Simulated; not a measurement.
# A sublattice moved along a line in HfH₂

All numbers below come from DFT PBEsol, scalar-relativistic, plane waves, PAW. Cutoff 420 eV, Γ-centred 20×20×20 k-points, Gaussian smearing of 0.15 eV. Spin–orbit coupling is left out, which can shift energies with elements as heavy as these. No spin polarisation. Energies are free energies at this smearing, counted from the undisturbed cell; pressure is positive in compression.

The undisturbed cell (as given, not relaxed at this level; it stands at -5.1 GPa, and it needn't be the usual structure):

```
Hf H
1.0
    -1.73900    1.73900    2.18050
     1.73900   -1.73900    2.18050
     1.73900    1.73900   -2.18050
Hf H
1 2
Direct
  0.00000 0.00000 0.00000
  0.75000 0.25000 0.50000
  0.25000 0.75000 0.50000
```

Every Hf atom is moved by x along the Cartesian unit vector (-0.847, 0.000, -0.531); the cell and all other atoms stay fixed. The cell is metallic on the mesh throughout.

Problem. Over the sampled range (-0.2000 to 0.1750), is the undisturbed cell the lowest point?

Solution. Yes, every other sampled point lies higher.

The scan:

| x (Å) | ΔE (meV/cell) |
| --- | --- |
| -0.2000 | 171.7 |
| -0.1000 | 40.9 |
| 0.0000 | 0.0 |
| 0.0500 | 10.1 |
| 0.1500 | 93.9 |
| 0.1750 | 129.5 |

Run times: 6 of the runs behind this (PBEsol single point; inputs of 3 atoms) took 19 s to 2.1 min of wall time each (median 88 s), on one thread of Arm Neoverse V1. Launch command: `dft run input.yaml --threads 1 --pin off --max-ram 2560MiB --backend cpu --events-out ev --progress --plain --runs-dir out`. The hosts were shared with other jobs. The program was a development build.
